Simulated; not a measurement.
Input of a run:

input.yaml

```yaml
crystal:
  lattice:
    - [5.1376696421, -1.848878578, 0.0]
    - [5.1376696421, 1.848878578, 0.0]
    - [-4.2456934306, 0.0, 7.1993285779]
  atoms:
    - { symbol: Ta, position: [0.15114312, 0.15114312, 0.18899002] }
    - { symbol: Ta, position: [0.84885688, 0.84885688, 0.81100998] }
    - { symbol: Sb, position: [0.59538278, 0.59538278, 0.88968859] }
    - { symbol: Sb, position: [0.40461722, 0.40461722, 0.11031141] }
    - { symbol: Sb, position: [0.85171577, 0.85171577, 0.46470004] }
    - { symbol: Sb, position: [0.14828423, 0.14828423, 0.53529996] }
hamiltonian:
  xc: pbesol
  pseudopotentials: { kind: paw }
kpoints:
  mp_grid: { grid: [8, 8, 4] }
scf:
  occupations: { method: fermi_dirac, width: 0.05 }
output:
  forces: true
  stress: true
  eigenvalues: true
```

Potentials or basis: built-in PAW.

Launch:

```bash
$ dft run input.yaml --threads 2 --pin off --max-ram 5632MiB --backend cpu --events-out ev --progress --plain --runs-dir out
```

**Question.** Predict the largest force.

**Answer.** 0.103 eV/Å.

**Question.** What does it give for the band gap on the k mesh?

**Answer.** None (metal or under the smearing width).

**Question.** Predict the pressure.

**Answer.** -3.0 GPa.

Forces on the atoms (eV/Å):
```
Ta  -0.072  0.000 -0.052
Ta   0.072  0.000  0.052
Sb  -0.002  0.000 -0.061
Sb   0.002  0.000  0.061
Sb  -0.099  0.000  0.026
Sb   0.099  0.000 -0.026
```

Caveat: the PAW data sets come from PBE, with cores solved anew for the run's functional, which leaves a small shift of forces and pressure. The run has no spin-orbit coupling, so splittings on Sb, Ta are missing.

Timing: the PBEsol single point behind this (6 atoms in its input) took 13 s on 2 threads of AMD EPYC 7R43 (Zen 3), with a peak memory of 0.76 GiB. The host was shared with other jobs. The program was a development build.
